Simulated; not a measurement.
A plane-wave DFT run (scalar-relativistic PAW potentials unless the input names others): input and command.

```yaml
crystal:
  lattice:
    - [0.0, 2.72525, 2.72525]
    - [2.72525, 0.0, 2.72525]
    - [2.72525, 2.72525, 0.0]
  atoms:
    - { symbol: Ga, position: [0.0, 0.0, 0.0] }
    - { symbol: P, position: [0.705736171, 0.7803091459, 0.8008026787] }
basis:
  ecutwfc: 420
kpoints:
  mp_grid: { grid: [8, 8, 8] }
hamiltonian:
  xc: PBE-sol
scf:
  occupations: { method: gaussian, width: 0.02 }
  max_iter: 50
output:
  forces: true
  eigenvalues: true
  stress: true
```

```bash
dft run input.yaml --threads 1 --pin off --max-ram 1331MiB --backend cpu --events-out ev --progress --plain --runs-dir out
```

Question: Will this input run?

Answer: The program refuses it, because of an unknown functional (hamiltonian.xc: "pbe" → "PBE-sol"; the functional meant is spelt pbesol). With the sound run's settings it is accepted.

Abridged log:
```
Error: YAML parse error: error: line 14 column 7: hamiltonian.xc: unknown variant `PBE-sol`, expected one of `lda`, `lda-pw`, `pw92`, `pbe`, `pbesol`, `rpbe`, `revpbe`, `blyp`, `pbe0`, `revpbe0`, `b3lyp`, `b3lyp5`, `hse06`, `wpbeh`, `hiss`, `lc_wpbe`, `cam_b3lyp`, `hf`, `r2scan`, `r2scanh`, `r2scan0`, `r2scan50`
  --> <input>:14:7
   |
12 |   mp_grid: { grid: [8, 8, 8] }
13 | hamiltonian:
14 |   xc: PBE-sol
   |       ^ hamiltonian.xc: unknown variant `PBE-sol`, expected one of `lda`, `lda-pw`, `pw92`, `pbe`, `pbesol`, `rpbe`, `revpbe`, `blyp`, `pbe0`, `revpbe0`, `b3lyp`, `b3lyp5`, `hse06`, `wpbeh`, `hiss`, `lc_wpbe`, `cam_b3lyp`, `hf`, `r2scan`, `r2scanh`, `r2scan0`, `r2scan50`
15 | scf:
16 |   occupations: { method: gaussian, width: 0.02 }
   |
```